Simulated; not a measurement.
**TiSe₂O₆: field gradients against cell size**

Reference cell: a COD entry, ions relaxed with PBE at fixed cell.

```cif
data_TiSe2O6
_symmetry_space_group_name_H-M 'P2_1/c'
_symmetry_Int_Tables_number 14
_cell_length_a 4.7410
_cell_length_b 8.2554
_cell_length_c 6.7547
_cell_angle_alpha 90.000
_cell_angle_beta 110.570
_cell_angle_gamma 90.000
loop_
_atom_site_label
_atom_site_type_symbol
_atom_site_symmetry_multiplicity
_atom_site_Wyckoff_symbol
_atom_site_fract_x
_atom_site_fract_y
_atom_site_fract_z
Ti Ti 2 b 0.5000 0.0000 0.0000
Se Se 4 e 0.1305 0.1372 0.3282
O7 O 4 e 0.5961 0.5451 0.2420
O11 O 4 e 0.1677 0.6562 0.4066
O15 O 4 e 0.2376 0.3374 0.3332
```

One atom of each set is listed.

The numbers come from a DFT calculation (PBE, plane waves and PAW, scalar-relativistic, 420 eV cutoff, Γ-centred 5×3×4 k-points, Fermi–Dirac smearing 0.02 eV).

The cell is scaled uniformly, and the ions keep their fractional positions.

```tsv
V/V₀	Ti V_zz (η)	Se V_zz (η)	O7 V_zz (η)	O11 V_zz (η)	O15 V_zz (η)
0.99	2.66 (0.62)	-33.2 (0.09)	13.33 (0.13)	13.15 (0.14)	13.08 (0.10)
1.00	?	?	?	?	?
1.03	2.51 (0.58)	-31.9 (0.10)	13.73 (0.13)	13.54 (0.16)	13.47 (0.11)
1.06	2.40 (0.56)	-31.0 (0.11)	14.02 (0.13)	13.82 (0.17)	13.74 (0.12)
```

(1) Fill in the row for V/V₀ = 1.00 (V_zz in 10²¹ V/m²).

At this cell the principal stresses reach 5 GPa in size with PBE, which can matter for small gradients.

Results:

(1) Ti: 2.62 (0.61), Se: -32.8 (0.09), O7: 13.43 (0.13), O11: 13.25 (0.14), O15: 13.18 (0.11). Worked for Se: a power law through the other 3 rows, |V_zz| = 32.8 × (V/V₀)^-0.98, gives 32.8 at V/V₀ = 1.00, against 32.8 from the run (-0.0 %). Logarithmic slopes d ln|V_zz|/d ln V over the series: Ti -1.5, Se -1.0, O7 0.7, O11 0.7, O15 0.7. Point charges on a uniformly scaled lattice would give −1; charge that moves in the bonds makes the difference.

The atoms aren't relaxed in the scaled cells (forces up to 1.3 eV/Å): every bond scales with the cell, where a real crystal would keep its stiff bonds nearly fixed.

Time and hardware: 4 timed runs behind this (inputs of 18 atoms) needed 41 s to 2.6 min of wall time each, on one thread of Arm Neoverse V2. Launch command: `dft run input.yaml --threads 1 --pin off --max-ram 3072MiB --backend cpu --events-out ev --progress --plain --runs-dir out`. The hosts were shared, so the times are rough. The program was a development build.
